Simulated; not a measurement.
Single points with PBE, PAW, spin-restricted, at the geometries given.

**Question.** Rank them by the largest positive Bader charge, smallest first.
A.
Ca3BN3 (420 eV, 10×10×4 mesh on the cell that ran, as a rule the primitive one, fermi-dirac 0.1 eV)
```
N Ca B
1.0
     3.55286    0.00000    0.00000
     0.00000    3.55286    0.00000
     0.00000    0.00000    8.22160
N Ca B
3 3 1
Cartesian
  0.0000 0.0000 2.7575
  0.0000 0.0000 5.4641
  1.7764 1.7764 0.0000
  1.7764 1.7764 2.2840
  1.7764 1.7764 5.9376
  0.0000 0.0000 0.0000
  0.0000 0.0000 4.1108
```
B.
TaBr4 (420 eV, 5×5×5 mesh on the cell that ran, as a rule the primitive one, fermi-dirac 0.0588 eV)
Space group C2/m (No. 12). a = 12.521 Å, b = 7.209 Å, c = 8.645 Å, α = 90.00°, β = 131.41°, γ = 90.00°
| atom | site | symmetry | x | y | z |
| --- | --- | --- | --- | --- | --- |
| Ta | 4g | 2 | 0.0000 | 0.2168 | 0.0000 |
| Br | 4i | m | 0.7175 | 0.5000 | 0.1776 |
| Br | 8j | 1 | 0.0269 | 0.2649 | 0.3064 |
| Br | 4i | m | 0.6951 | 0.0000 | 0.1690 |
C.
CdGa2Se4 (420 eV, 5×5×5 mesh on the cell that ran, as a rule the primitive one, fermi-dirac 0.07 eV)
Space group I-4 (No. 82). a = 5.770 Å, b = 5.770 Å, c = 10.425 Å, α = 90.00°, β = 90.00°, γ = 90.00°
```tsv
atom	site	symmetry	x	y	z
Ga	2b	-4..	0.5000	0.5000	0.0000
Ga	2d	-4..	0.5000	0.0000	0.2500
Cd	2a	-4..	0.0000	0.0000	0.0000
Se	8g	1	0.2300	0.7600	0.3600
```

**Answer.** C (+0.99 e), B (+1.85 e), A (+1.97 e).

Origins: Ca3BN3, a database entry at a rescaled volume; CdGa2Se4, a known structure type with other elements, at an estimated volume; TaBr4, a known structure type with other elements, at an estimated volume.

Run times: 3 timed runs behind this (inputs of 7 to 10 atoms) took 52 s to 2.2 min of wall time each, on one thread (processor not recorded). The program was a development build.
